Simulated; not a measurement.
**LaZn2, one cell by several methods**

```
La Zn
1.0
    -2.33850    3.80750    3.87450
     2.33850   -3.80750    3.87450
     2.33850    3.80750   -3.87450
La Zn
2 4
Direct
  0.79400 0.54400 0.25000
  0.20600 0.45600 0.75000
  0.22100 0.16400 0.05700
  0.60700 0.16400 0.44300
  0.77900 0.83600 0.94300
  0.39300 0.83600 0.55700
```

Atoms are numbered in the order listed.

The cell is COD entry 1537766, as deposited and not checked against the literature; nothing was relaxed.

Spin–orbit coupling is left out, though it moves levels of the heavy atoms by tenths of an eV or more.

All numbers are computed: DFT, PBE, PAW with the program's default frozen-core files, scalar-relativistic; DFT, PBE, all-electron LAPW, scalar-relativistic.

For PAW: a Γ-centred 7×9×9 k mesh, Fermi–Dirac smearing of 0.05 eV, cutoff 420 eV, no spin polarisation; this mesh doesn't keep the crystal's whole symmetry, which leaves small spurious terms. LAPW targets a basis error of 0.5 meV/atom. The runs share mesh, smearing and spin set-up. Plane-wave (PAW) pressures include the program's estimate of the Pulay term.

Stress and pressure are positive in compression.

Levels count from the Fermi level.

PAW results:

| quantity | PAW |
| --- | --- |
| pressure (GPa) | -1.10 |
| stress xx (GPa) | -0.85 |
| stress zz (GPa) | -1.60 |
| force on La1, z (eV/Å) | -0.257 |
| force on Zn3, y (eV/Å) | 0.094 |
| highest filled level at Γ (eV) | -0.368 |
| lowest empty level at Γ (eV) | 0.570 |
| highest filled level at U0 (eV) | -0.147 |
| lowest empty level at U0 (eV) | 0.909 |
| highest filled level at F2 (eV) | -1.345 |
| lowest empty level at F2 (eV) | 0.041 |

Q: What does full-potential LAPW give for the same quantities?

A: 
```
                       quantity    LAPW
                 pressure (GPa)   -1.09
                stress xx (GPa)   -0.84
                stress zz (GPa)   -1.58
         force on La1, z (eV/Å)  -0.257
         force on Zn3, y (eV/Å)   0.095
 highest filled level at Γ (eV)  -0.369
   lowest empty level at Γ (eV)   0.575
highest filled level at U0 (eV)  -0.147
  lowest empty level at U0 (eV)   0.908
highest filled level at F2 (eV)  -1.345
  lowest empty level at F2 (eV)   0.041
```

Run times: of two timed runs behind this (inputs of 6 atoms), the shorter took 81 s of wall time and the longer 8.5 min, on 2 threads (processor not recorded). The program was a development build.
